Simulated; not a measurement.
Calculated 119Sn Mössbauer parameters across compounds

Method: Kohn–Sham DFT, PBE, plane waves and PAW, scalar-relativistic, 420 eV cutoff. Shifts against SnO₂ come from the density at the nucleus and a line fitted to measured compounds (rms miss 0.12 mm/s). The cells come from the COD and the Materials Project (computed, not necessarily observed phases), with the atoms as given or relaxed (PBE, cell held). Calculated pressures reach 3 GPa in size and forces 0.3 eV/Å in them. Spin–orbit coupling is left out. Shifts outside the range of the fitted compounds (-0.5 to 3.2 mm/s for Sn) are extrapolations.

At most two sites a compound are listed.

```tsv
compound	space group	first shell of Sn	δ (mm/s)	|ΔE_Q| (mm/s)
NaTiSnP3O12	R3c	6 O at 2.01–2.05 Å	-0.40	0.06
RbSn2P3O12	R-3	6 O at 2.04–2.07 Å	-0.29	0.22
RbSn2P3O12	R-3	6 O at 2.06 Å	-0.23	0.15
SnH10Cl4O5	C2/c	2 O at 2.16 Å, 4 Cl at 2.43 Å	0.46	0.44
SnH8N2Cl6	Fm-3m	6 Cl at 2.44 Å	0.61	0.00
SnCl4	P2_1/c	4 Cl at 2.31–2.32 Å	0.91	0.05
RbSn2Br5	I4/mcm	4 Br at 2.74–3.11 Å; also 4 Br at 3.54 Å	3.88	1.23
```

Cost: 6 timed runs behind this (inputs of 16 to 40 atoms) needed 16 s to 7.9 min of wall time each (median 1.8 min), on one thread of Arm Neoverse V1. The hosts were shared, so the times are rough. The program was a development build.
